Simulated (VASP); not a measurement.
Write the native input for VASP 6.6.1 that does the following.

```
Task                   : relaxation of cell and atoms
Functional             : RPBE
Dispersion             : D3(BJ)
Potentials or basis    : VASP PAW PBE potentials, release 64 (Ga_d, P)
Cutoff                 : 600 eV
k mesh                 : 8 × 8 × 4
Occupations            : fermi-dirac, width 0.05 eV
Spin                   : no spin polarisation
Further INCAR settings : ALGO = Normal; EDIFF = 1e-06; IBRION = 2; EDIFFG = -0.02; NSW = 60; ISIF = 3
```

The structure of GaP lies in POSCAR:

```
GaP
1.0
    3.8417188846      0.0000000000      0.0000000000
   -1.9208594423      3.3270261483      0.0000000000
    0.0000000000      0.0000000000      6.3329327300
Ga P
2 2
Direct
    0.3333333333      0.6666666667      0.0000544900
    0.6666666667      0.3333333333      0.5000544900
    0.3333333333      0.6666666667      0.3739455100
    0.6666666667      0.3333333333      0.8739455100
```

Measurements of this composition are mostly on another form, of space group No. 216.

One way to write it, as run:

INCAR

```
SYSTEM = GaP
PREC = Accurate
ENCUT = 600
EDIFF = 1E-6
ISMEAR = -1
SIGMA = 0.05
LREAL = .False.
LASPH = .True.
NELM = 80
ALGO = Normal
ISIF = 3
LWAVE = .False.
LCHARG = .False.
GGA = RP
IVDW = 12
IBRION = 2
NSW = 60
EDIFFG = -0.02
```

KPOINTS

```
regular mesh
0
Gamma
  8 8 4
  0 0 0
```

Potentials or basis: VASP PAW PBE potentials, release 64 (Ga_d, P).

Run with:

```bash
$ cat potpaw_PBE.64/Ga_d/POTCAR potpaw_PBE.64/P/POTCAR > POTCAR
$ mpirun -np 1 vasp_std > vasp.out
```

Results of the run:

The relaxed volume is 18.52 Å³/atom. The relaxed cell is a = 3.732 Å, b = 3.732 Å, c = 6.141 Å, α = 90.00°, β = 90.00°, γ = 120.00° and the space group after relaxing (to 0.05 Å) is P6_3mc (No. 186). The energy gained by relaxing is 40.8 meV/atom and the ionic steps are 3. The pressure after relaxing is 0.0 GPa and the largest force after relaxing is 0.006 eV/Å. The band gap on the k mesh is 1.46 eV, indirect (least direct gap 1.66 eV) and the dispersion energy per atom is -1.426 eV.

Caveat: the PAW data sets were made with another functional, which shifts forces and pressure a little.

Wall time 78 s on 1 thread of Intel(R) Xeon(R) 6975P-C (Granite Rapids), with other jobs on the host, peak memory 0.27 GiB.
